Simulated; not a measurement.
TaS2:

```xyz
6
Lattice="3.3385 0.0000 0.0000 -1.6693 2.8912 0.0000 0.0000 0.0000 12.5511" Properties=species:S:1:pos:R:3 pbc="T T T"
Ta    0.0000    0.0000    9.4133
Ta    0.0000    0.0000    3.1378
S     0.0000    1.9275    4.6874
S     1.6693    0.9637   10.9630
S     1.6693    0.9637    7.8637
S     0.0000    1.9275    1.5881
```

The cell is a database's computed one.

```yaml
Program: an electronic-structure code
Task: relaxation of cell and atoms
Functional: LDA
Potentials_or_basis: built-in PAW
Cutoff: "420 eV (not typed: the program's choice for these potentials)"
k_mesh: 9 × 9 × 3
Occupations: fermi-dirac, width 0.05 eV
Spin: no spin polarisation
Hubbard_terms: Ta d U = 6 eV
```

At the start: volume 20.19 Å³/atom.

**Question.** How do energy, volume and symmetry change on relaxing?

**Answer.** It ends after 7 steps and the volume is 18.56 Å³/atom (-8.1 %); space group P6_3/mmc (No. 194, to 0.05 Å).

Step by step:
```tsv
step	energy change (eV)	largest force (eV/Å)	volume (Å³)
1	0.0000	0.0517	121.15
2	-0.0481	0.0306	116.36
3	-0.0511	0.2743	114.38
4	-0.0685	0.0035	109.70
5	-0.0708	0.0280	111.78
6	-0.0712	0.0009	111.38
7	-0.0702	0.0009	111.38
```

Final structure:
```
CELL_PARAMETERS angstrom
3.30119 0.00000 0.00000
-1.65059 2.85891 0.00000
0.00000 0.00000 11.80195
ATOMIC_POSITIONS crystal
Ta 0.00000 0.00000 0.75000
Ta 0.00000 0.00000 0.25000
S 0.33333 0.66667 0.38177
S 0.66667 0.33333 0.88177
S 0.66667 0.33333 0.61823
S 0.33333 0.66667 0.11823
```

Caveat: the plane-wave basis is chosen anew once the cell has moved, so the energies of steps on either side of that aren't comparable; U without spin polarisation on a metal has little footing; the PAW data sets come from PBE, with cores solved anew for the run's functional, which leaves a small shift of forces and pressure.

Cost: the LDA+U cell relaxation behind this (6 atoms in its input) took 29 s on 2 threads of Arm Neoverse V1, with a peak memory of 0.47 GiB. The command was `dft run input.yaml --threads 2 --pin off --max-ram 5120MiB --backend cpu --events-out ev --progress --plain --runs-dir out`. The host was shared with other jobs. The program was a development build.
